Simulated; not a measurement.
# GaP (P6_3mc): further runs

The runs below take GaP through band structure, single point, equation of state, with revPBE, r2SCAN.

All numbers are computed with an electronic-structure code; they aren't measurements. Logs are shortened: lines on timing, memory, paths and dates and some standing lists are left out, and cuts for length are marked.

## Step 1: The crystal as given

The structure is hexagonal, space group P6_3mc (No. 186). The conventional cell has a = 3.842 Å, b = 3.842 Å, c = 6.333 Å, α = 90.00°, β = 90.00°, γ = 120.00°. Around Ga (site symmetry 3m) lie 4 P at 2.36 to 2.37 Å. P (site symmetry 3m) is surrounded by 4 Ga at 2.36 to 2.37 Å.

Measurements of this composition are mostly on another form, of space group No. 216.

## Step 2: Band structure, revPBE

Contents of input.yaml:

```yaml
crystal:
  lattice:
    - [3.8417188846, 0.0, 0.0]
    - [-1.9208594423, 3.3270261483, 0.0]
    - [0.0, 0.0, 6.33293273]
  atoms:
    - { symbol: Ga, position: [0.3333333333, 0.6666666667, 5.449e-05] }
    - { symbol: Ga, position: [0.6666666667, 0.3333333333, 0.50005449] }
    - { symbol: P, position: [0.3333333333, 0.6666666667, 0.37394551] }
    - { symbol: P, position: [0.6666666667, 0.3333333333, 0.87394551] }
hamiltonian:
  xc: revpbe
  pseudopotentials: { kind: paw }
kpoints:
  mp_grid: { grid: [8, 8, 4] }
  band_path:
    path:
      - [[0.0, 0.0, 0.0], [0.5, 0.0, 0.0], [0.3333333333, 0.3333333333, 0.0], [0.0, 0.0, 0.0], [0.0, 0.0, 0.5], [0.5, 0.0, 0.5], [0.3333333333, 0.3333333333, 0.5], [0.0, 0.0, 0.5]]
      - [[0.5, 0.0, 0.5], [0.5, 0.0, 0.0]]
      - [[0.3333333333, 0.3333333333, 0.0], [0.3333333333, 0.3333333333, 0.5]]
    npoints: 14
scf:
  occupations: { method: fermi_dirac, width: 0.05 }
  n_extra_bands: 10
output:
  forces: true
  stress: true
  eigenvalues: true
  fatbands: false
```

Potentials or basis: built-in PAW.

Launch:

```
dft run input.yaml --threads 2 --pin off --max-ram 5120MiB --backend cpu --events-out ev --progress --plain --runs-dir out
```

Log:

```text
Warning: RAYON_NUM_THREADS=2 ignored (pool sized by the plan → 2); use --threads N
scf.n_extra_bands = 10 over 18 filled bands (N_el = 36.0): the run solves 28 bands
Engine: dft, aarch64-unknown-linux-gnu
Pseudopotentials: kind: paw
Pseudopotential: Ga, paw, valence charge 13, recommended cutoff 420 eV (normal), Ga.paw
Pseudopotential: P, paw, valence charge 5, recommended cutoff 420 eV (normal), P.paw
Functional definition: revPBE
  parameter kappa = 1.245
  parameter beta = 0.06672455060314922
  exchange = pbe_x(kappa = kappa, mu = beta*pi^2/3)
  correlation = pbe_c(beta = beta)
Crystal: 4 atoms, lattice volume = 80.944 Å³
Basis set: ecut = 420 eV, 1581 PW (Γ), exchange–correlation on 54×54×90 points (8 copies of the dense FFT grid, shifted against one another)
Bands: 28, of which v1, the nominal top of the filled ones, is band 18 counted from 1 (17 counted from 0)
Symmetry: 12 space group operations
Space group: P63mc (ITA 186), of the structure as read, at distance tolerance 4.3e-5 Å
k-points: 30 of 256 (time reversal used)
Non-local potential: Ga, projectors of the file, l = 0: 2, l = 1: 2, l = 2: 3, l = 3: 1
Non-local potential: P, projectors of the file, l = 0: 2, l = 1: 2, l = 2: 2
PAW form: soft (Blöchl's): semilocal exchange-correlation on the pseudo side does not see the compensation charge
PAW frozen core: Ga, regenerated for the run's functional, and the local potential with it (the file was generated under x = pbe(κ = 0.804, μ = 0.2195149727645171), c = pbe(β = 0.06672455060314922))
PAW frozen core: P, regenerated for the run's functional, and the local potential with it (the file was generated under x = pbe(κ = 0.804, μ = 0.2195149727645171), c = pbe(β = 0.06672455060314922))
PAW one-centre angular grid: Ga, 590 points (default); XC on 64 Gauss nodes
PAW one-centre angular grid: P, 110 points (default); XC on 64 Gauss nodes
Initial density: superposition of atomic densities (neutral atoms: chi_scale 0, normalization atom), corrected by the library's trained network
Initial wavefunctions: pseudopotential atomic-orbital guess
Functional: x = revpbe(κ = 1.245, μ = 0.2195149727645171), c = pbe(β = 0.06672455060314922)
SCF iter   1: F=—  HF=-9091.673008 eV  |F-HF|=—  |Δ(HF+E_count)|=         —  Δρ=3.13e-3  dr2=3.75e-3  ethr=1.77e-3  ⟨swp⟩=6.5  Hψ=4375  notcnv=0  defer=14
preconditioner: auto → Resta (q_TF=auto, 2.384 Å⁻¹)  ε∞=3.3  [insulator: Δε(μ)=1.429 eV  Ē_g=16.407 eV  σ=0.050 eV  W_gap=1.00  n_scr=22 (ndim 8)  ℏωp=24.8 eV  f_vac=0.022  D(μ)=0.00/eV (n_scr^D=0)  ε∞_Penn≈3.3]
SCF iter   2: F=—  HF=-9091.670641 eV  |F-HF|=—  |Δ(HF+E_count)|=   2.37e-3  Δρ=1.33e-3  dr2=1.18e-3  ethr=1.04e-5  ⟨swp⟩=2.2  Hψ=1757  notcnv=0  defer=86
SCF iter   3: F=—  HF=-9091.669941 eV  |F-HF|=—  |Δ(HF+E_count)|=   7.00e-4  Δρ=6.68e-4  dr2=3.20e-4  ethr=3.28e-6  ⟨swp⟩=2.0  Hψ=1071  notcnv=0  defer=86
SCF iter   4: F=—  HF=-9091.669992 eV  |F-HF|=—  |Δ(HF+E_count)|=   5.11e-5  Δρ=2.88e-4  dr2=3.03e-5  ethr=8.88e-7  ⟨swp⟩=2.0  Hψ=1290  notcnv=0  defer=86
SCF iter   5: F=—  HF=-9091.669992 eV  |F-HF|=—  |Δ(HF+E_count)|=   5.56e-7  Δρ=1.19e-4  dr2=6.00e-6  ethr=8.40e-8  ⟨swp⟩=2.0  Hψ=1248  notcnv=0  defer=86
SCF iter   6: F=—  HF=-9091.669994 eV  |F-HF|=—  |Δ(HF+E_count)|=   1.98e-6  Δρ=4.94e-5  dr2=1.07e-6  ethr=1.67e-8  ⟨swp⟩=2.0  Hψ=1249  notcnv=0  defer=86
SCF iter   7: F=-9091.669994 eV  HF=-9091.669994 eV  |F-HF|=2.81e-9  |Δ(HF+E_count)|=   6.30e-8  Δρ=2.18e-6  dr2=4.68e-9  ethr=2.78e-10  ⟨swp⟩=9.2  Hψ=4743  notcnv=0
SCF 1 converged in 7 iterations: F = -9091.669994 eV  dr2 = 4.68e-9
NSCF: frozen V_eff on 129 k-points
SCF converged after 7 iterations
Free energy (F): -9091.669994 eV
Harris-Foulkes:  -9091.669994 eV  (|F-HF|=2.81e-9)
Internal energy: -9091.669993 eV  (E = F + TS)
E sigma→0 (E₀):  -9091.669994 eV
Entropy (-TS):   -0.000000 eV (-0.000 meV/atom)
Fermi energy:    7.985897 eV
--- Per-component energies (eV) ---
  E_band       = -113.289470
  E_kinetic    = 372.544075
  E_local      = -4404.736700  (includes V_loc(G=0)·N_el)
  E_nonlocal   = 916.599183
  E_hartree    = 2038.056953
  E_xc         = -261.739312
  E_vxc        = -237.724961  (∫ρ·V_xc dr)
  E_paw        = -5129.232034  (= ΣΔE_a)
  E_vpaw       = -836.081149  (= ΣTr[D̂ρ^β])
  E_aug_tail   = -0.000202  (compensation charges beyond the density's cutoff)
  E_ewald      = -2622.936358
  E_core_change = -0.225600  (= ΣΔE_core)
  E_smearing   = -0.000000  (= −TS)
  E_closure    = 0.000000  (closes the sum)
  Σ components = -9091.669994   (vs F -9091.669994, Δ=0.00e0)
--- Forces (eV/Å), atoms counted from 1 ---
  atom   1  Ga     0.00000000    -0.00000000     0.00451203
  atom   2  Ga     0.00000000     0.00000000     0.00451203
  atom   3  P      0.00000000    -0.00000000    -0.00451932
  atom   4  P      0.00000000     0.00000000    -0.00451932
  max |Σ_I F_I| component: 1.46e-5 eV/Å
--- Stress (GPa, compression-positive) ---
        4.062429      -0.000000       0.000000
        0.000000       4.062429      -0.000000
       -0.000000       0.000000       3.986996
  P = ⅓ Tr σ = 4.0373 GPa (40.373 kbar)
--- Band table (eV; the first three rows and the last of 30) ---
  k-point 0: bands = ["-7.4415", "-7.3580", "-7.3535", "-7.3535", "-7.3390", "-7.3390", "-7.2681", "-7.2681", "-7.2478", "-7.2478", "-5.3276", "-3.2792", "0.5384", "6.0178", "6.0178", "7.0764", "7.2570", "7.2570", "8.6925", "9.1951", "10.9362", "10.9362", "11.3131", "12.7866", "12.7866", "15.1599", "15.1599", "15.8296"]
  k-point 1: bands = ["-7.4301", "-7.3713", "-7.3519", "-7.3519", "-7.3416", "-7.3416", "-7.2646", "-7.2646", "-7.2503", "-7.2503", "-5.1274", "-3.7646", "1.3933", "5.4777", "6.1643", "6.1643", "7.0274", "7.0274", "8.8935", "10.0362", "11.1463", "11.1463", "11.5462", "12.3995", "12.3995", "15.6772", "15.7377", "15.7377"]
  k-point 2: bands = ["-7.4015", "-7.4015", "-7.3472", "-7.3472", "-7.3472", "-7.3472", "-7.2570", "-7.2570", "-7.2570", "-7.2570", "-4.5586", "-4.5586", "3.2625", "3.2625", "6.5569", "6.5569", "6.5569", "6.5569", "9.4645", "9.4645", "11.6973", "11.6973", "11.6973", "11.6973", "13.5757", "13.5757", "16.8734", "16.8734"]
  k-point 29: bands = ["-7.4534", "-7.4534", "-7.3186", "-7.3186", "-7.3153", "-7.3153", "-7.2649", "-7.2649", "-7.2560", "-7.2560", "-2.6085", "-2.6085", "0.6154", "0.6154", "3.5044", "3.5044", "5.4770", "5.4770", "9.7597", "9.7597", "12.2033", "12.2033", "12.9915", "12.9915", "15.3227", "15.3227", "16.3803", "16.3803"]
```

Run time: 11 s. Hardware: 2 threads of Arm Neoverse V1, shared host; peak memory 0.4 GiB.

Results:

```yaml
Free_energy: -9091.6700 eV
Pressure: 4.0 GPa
Largest_force: 0.005 eV/Å
Band_gap_on_the_k_mesh: 1.44 eV, direct
Band_gap_along_the_path: 1.44 eV, direct
```

Forces in eV/Å, atoms in the order of the input:
```
Ga   0.000  0.000  0.005
Ga   0.000  0.000  0.005
P    0.000  0.000 -0.005
P    0.000  0.000 -0.005
```

Stress tensor (GPa, compression positive):
```
4.06 0.00 0.00
0.00 4.06 0.00
0.00 0.00 3.99
```

Levels at the corners of the path, in eV from the valence-band top:
```csv
point,band 16,band 17,band 18,band 19,band 20,band 21
Γ,-0.18,0.00,0.00,1.44,1.94,3.68
M,-2.74,-2.45,-1.21,1.59,2.93,3.86
K,-3.11,-3.11,-2.86,2.30,5.01,5.01
Γ,-0.18,0.00,0.00,1.44,1.94,3.68
A,-0.70,-0.70,-0.70,2.21,2.21,4.44
L,-2.17,-2.10,-2.10,1.77,1.77,3.08
H,-3.94,-1.74,-1.74,2.53,2.53,4.88
A,-0.70,-0.70,-0.70,2.21,2.21,4.44
L,-2.17,-2.10,-2.10,1.77,1.77,3.08
M,-2.74,-2.45,-1.21,1.59,2.93,3.86
K,-3.11,-3.11,-2.86,2.30,5.01,5.01
H,-3.94,-1.74,-1.74,2.53,2.53,4.88
```

Caveat: the PAW data sets come from PBE, with cores solved anew for the run's functional, which leaves a small shift of forces and pressure.

## Step 3: Single point, r2SCAN, 19.02 Å³/atom (volume scaled by 0.94)

Contents of input.yaml:

```yaml
crystal:
  lattice:
    - [3.7632944529, 0.0, 0.0]
    - [-1.8816472265, 3.2591085982, 0.0]
    - [0.0, 0.0, 6.2036529297]
  atoms:
    - { symbol: Ga, position: [0.3333333333, 0.6666666667, 5.449e-05] }
    - { symbol: Ga, position: [0.6666666667, 0.3333333333, 0.50005449] }
    - { symbol: P, position: [0.3333333333, 0.6666666667, 0.37394551] }
    - { symbol: P, position: [0.6666666667, 0.3333333333, 0.87394551] }
hamiltonian:
  xc: r2scan
  pseudopotentials: { kind: paw }
kpoints:
  mp_grid: { grid: [8, 8, 4] }
scf:
  occupations: { method: fermi_dirac, width: 0.05 }
output:
  forces: true
  stress: true
  eigenvalues: true
  write_density: true
  write_potential: true
  elf: true
  volumetric_format: npy
```

Potentials or basis: built-in PAW.

Launch:

```
dft run input.yaml --threads 2 --pin off --max-ram 5120MiB --backend cpu --events-out ev --progress --plain --runs-dir out
```

Wall time 7.2 s (2 threads of Arm Neoverse V1, shared host); peak memory 0.5 GiB.

Results (log left out):

- Free energy: -9100.8366 eV
- Pressure: 6.3 GPa
- Largest force: 0.027 eV/Å
- Band gap on the k mesh: 1.69 eV, indirect (least direct gap 1.91 eV)

Caveat: the PAW data sets come from PBE, with cores solved anew for the run's functional, which leaves a small shift of forces and pressure.

## Step 4: Single point, r2SCAN, 19.43 Å³/atom (volume scaled by 0.96)

Edit input.yaml of step 3 so:

```diff
@@ -2,5 +2,5 @@
   lattice:
-    - [3.7632944529, 0.0, 0.0]
-    - [-1.8816472265, 3.2591085982, 0.0]
-    - [0.0, 0.0, 6.2036529297]
+    - [3.7897973998, 0.0, 0.0]
+    - [-1.8948986999, 3.2820608234, 0.0]
+    - [0.0, 0.0, 6.2473420659]
   atoms:
```

Launch:

```
dft run input.yaml --threads 2 --pin off --max-ram 5120MiB --backend cpu --events-out ev --progress --plain --runs-dir out
```

Run time: 7.3 s. Hardware: 2 threads of Arm Neoverse V1, shared host; peak memory 0.49 GiB.

It converged, with:

```
Free energy            : -9100.8884 eV
Pressure               : 4.0 GPa
Largest force          : 0.018 eV/Å
Band gap on the k mesh : 1.73 eV, indirect (least direct gap 1.85 eV)
```

Caveat: the PAW data sets come from PBE, with cores solved anew for the run's functional, which leaves a small shift of forces and pressure.

## Step 5: Single point, r2SCAN, 19.83 Å³/atom (volume scaled by 0.98)

Edit input.yaml of step 4 so:

```diff
@@ -2,5 +2,5 @@
   lattice:
-    - [3.7897973998, 0.0, 0.0]
-    - [-1.8948986999, 3.2820608234, 0.0]
-    - [0.0, 0.0, 6.2473420659]
+    - [3.8159347595, 0.0, 0.0]
+    - [-1.9079673797, 3.3046964409, 0.0]
+    - [0.0, 0.0, 6.2904285451]
   atoms:
@@ -21,5 +21 @@
   eigenvalues: true
-  write_density: true
-  write_potential: true
-  elf: true
-  volumetric_format: npy
```

Launch:

```
dft run input.yaml --threads 2 --pin off --max-ram 5120MiB --backend cpu --events-out ev --progress --plain --runs-dir out
```

Run time: 6.2 s. Hardware: 2 threads of Arm Neoverse V1, shared host; peak memory 0.49 GiB.

The run converged. Its results:

```yaml
Free_energy: -9100.9181 eV
Pressure: 1.9 GPa
Largest_force: 0.010 eV/Å
Band_gap_on_the_k_mesh: 1.75 eV, indirect (least direct gap 1.79 eV)
```

Caveat: the PAW data sets come from PBE, with cores solved anew for the run's functional, which leaves a small shift of forces and pressure.

## Step 6: Single point, r2SCAN, 20.24 Å³/atom

Edit input.yaml of step 5 so:

```diff
@@ -2,5 +2,5 @@
   lattice:
-    - [3.8159347595, 0.0, 0.0]
-    - [-1.9079673797, 3.3046964409, 0.0]
-    - [0.0, 0.0, 6.2904285451]
+    - [3.8417188846, 0.0, 0.0]
+    - [-1.9208594423, 3.3270261483, 0.0]
+    - [0.0, 0.0, 6.33293273]
   atoms:
```

Potentials or basis: built-in PAW.

Launch:

```
dft run input.yaml --threads 2 --pin off --max-ram 5120MiB --backend cpu --events-out ev --progress --plain --runs-dir out
```

Wall time 6.2 s (2 threads of Arm Neoverse V1, shared host); peak memory 0.49 GiB.

Results (log left out):

| Quantity | Value |
| --- | --- |
| Free energy | -9100.9281 eV |
| Pressure | 0.1 GPa |
| Band gap on the k mesh | 1.74 eV, direct |

Caveat: the PAW data sets come from PBE, with cores solved anew for the run's functional, which leaves a small shift of forces and pressure.

## Step 7: Single point, r2SCAN, 20.64 Å³/atom (volume scaled by 1.02)

Edit input.yaml of step 6 so:

```diff
@@ -2,5 +2,5 @@
   lattice:
-    - [3.8417188846, 0.0, 0.0]
-    - [-1.9208594423, 3.3270261483, 0.0]
-    - [0.0, 0.0, 6.33293273]
+    - [3.867161473, 0.0, 0.0]
+    - [-1.9335807365, 3.3490600762, 0.0]
+    - [0.0, 0.0, 6.3748739041]
   atoms:
```

Launch:

```
dft run input.yaml --threads 2 --pin off --max-ram 5120MiB --backend cpu --events-out ev --progress --plain --runs-dir out
```

Wall time 6.3 s (2 threads of Arm Neoverse V1, shared host); peak memory 0.49 GiB.

Results (log left out):

```
Free energy            : -9100.9203 eV
Pressure               : -1.6 GPa
Largest force          : 0.005 eV/Å
Band gap on the k mesh : 1.68 eV, direct
```

Caveat: the PAW data sets come from PBE, with cores solved anew for the run's functional, which leaves a small shift of forces and pressure.

## Step 8: Single point, r2SCAN, 21.05 Å³/atom (volume scaled by 1.04)

Edit input.yaml of step 7 so:

```diff
@@ -2,5 +2,5 @@
   lattice:
-    - [3.867161473, 0.0, 0.0]
-    - [-1.9335807365, 3.3490600762, 0.0]
-    - [0.0, 0.0, 6.3748739041]
+    - [3.8922736148, 0.0, 0.0]
+    - [-1.9461368074, 3.3708078289, 0.0]
+    - [0.0, 0.0, 6.4162703492]
   atoms:
```

Launch:

```
dft run input.yaml --threads 2 --pin off --max-ram 5120MiB --backend cpu --events-out ev --progress --plain --runs-dir out
```

Run time: 6.3 s. Hardware: 2 threads of Arm Neoverse V1, shared host; peak memory 0.49 GiB.

It converged, with:

| Property | Result |
| --- | --- |
| Free energy | -9100.8965 eV |
| Pressure | -3.1 GPa |
| Largest force | 0.011 eV/Å |
| Band gap on the k mesh | 1.63 eV, direct |

Caveat: the PAW data sets come from PBE, with cores solved anew for the run's functional, which leaves a small shift of forces and pressure.

## Step 9: Single point, r2SCAN, 21.45 Å³/atom (volume scaled by 1.06)

Edit input.yaml of step 8 so:

```diff
@@ -2,5 +2,5 @@
   lattice:
-    - [3.8922736148, 0.0, 0.0]
-    - [-1.9461368074, 3.3708078289, 0.0]
-    - [0.0, 0.0, 6.4162703492]
+    - [3.9170658349, 0.0, 0.0]
+    - [-1.9585329174, 3.3922785213, 0.0]
+    - [0.0, 0.0, 6.457139415]
   atoms:
@@ -21 +21,5 @@
   eigenvalues: true
+  write_density: true
+  write_potential: true
+  elf: true
+  volumetric_format: npy
```

Potentials or basis: built-in PAW.

Launch:

```
dft run input.yaml --threads 2 --pin off --max-ram 5120MiB --backend cpu --events-out ev --progress --plain --runs-dir out
```

Run time: 8.4 s. Hardware: 2 threads of Arm Neoverse V1, shared host; peak memory 0.49 GiB.

The run converged. Its results:

| Item | Value |
| --- | --- |
| Free energy | -9100.8584 eV |
| Pressure | -4.4 GPa |
| Largest force | 0.017 eV/Å |
| Band gap on the k mesh | 1.57 eV, direct |

Caveat: the PAW data sets come from PBE, with cores solved anew for the run's functional, which leaves a small shift of forces and pressure.

## Step 10: Equation of state, r2SCAN

No new run: the results of the series are fitted here.

Results:

```yaml
Equilibrium_volume: 20.25 Å³/atom
Bulk_modulus_at_fixed_shape_and_positions: 87 GPa
Pressure_derivative_of_the_bulk_modulus: 4.4
```

Energy against volume, from the lowest point:
| volume (Å³/atom) | energy (meV/atom) |
| --- | --- |
| 19.022 | 22.86 |
| 19.427 | 9.92 |
| 19.831 | 2.48 |
| 20.236 | 0.00 |
| 20.641 | 1.95 |
| 21.046 | 7.89 |
| 21.450 | 17.41 |

Caveat: the cell was scaled at fixed shape and fractional positions, which overstates the stiffness of a crystal with free parameters, most of all of layers and chains; the PAW data sets were made with another functional, which shifts forces and pressure a little.
